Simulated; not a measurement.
**YCoC (P4/mmm): electronic heat capacity from the density of states**

The calculation used DFT r2SCAN, scalar-relativistic, plane waves, PAW.

Cutoff 500 eV; k points 12×12×12 on the computed 3-atom cell (Γ-centred); Gaussian smearing, width 0.10 eV; collinear spin from starting moments 0 1.29 0 μB.

Relaxed cell: P4/mmm, a = 3.555 Å, b = 3.555 Å, c = 3.632 Å, α = 90.00°, β = 90.00°, γ = 90.00°, 3 atoms in the primitive cell. Whether it is the stable form of this composition wasn't checked.

The density of states at the Fermi level is 1.279 states/eV in the cell of 3 atoms (1 formula unit; both spins, tetrahedra on a 18×18×18 mesh). The run ends with a moment of 1.06 μB a cell (largest on a site 1.17 μB), and the figure is for this state; a paramagnetic sample can have a quite different one. Another magnetic order, if the compound takes it, can change N(E_F) and the shape of the cell a good deal.

Q: What Sommerfeld coefficient does this give?

A: Per formula unit N(E_F) = 1.279 states/eV. γ = (π²/3) k_B² N(E_F) N_A = 2.357 mJ/(mol K²) per state/eV, so γ = 3.0 mJ/(mol K²), a mole of formula units. This is the bare band result: a measured γ of the same phase and magnetic order is as a rule larger by a factor 1 + λ from phonons and spin fluctuations. N(E_F) at one energy is sensitive to the mesh where the density of states has sharp peaks.

The state reached may not be the lowest one.

Only this magnetic start was tried.

Cost: 1 run of about 4.5 core-minutes, on Intel Xeon Processor @ 2.50GHz (Skylake/Cascade Lake) (shared hosts).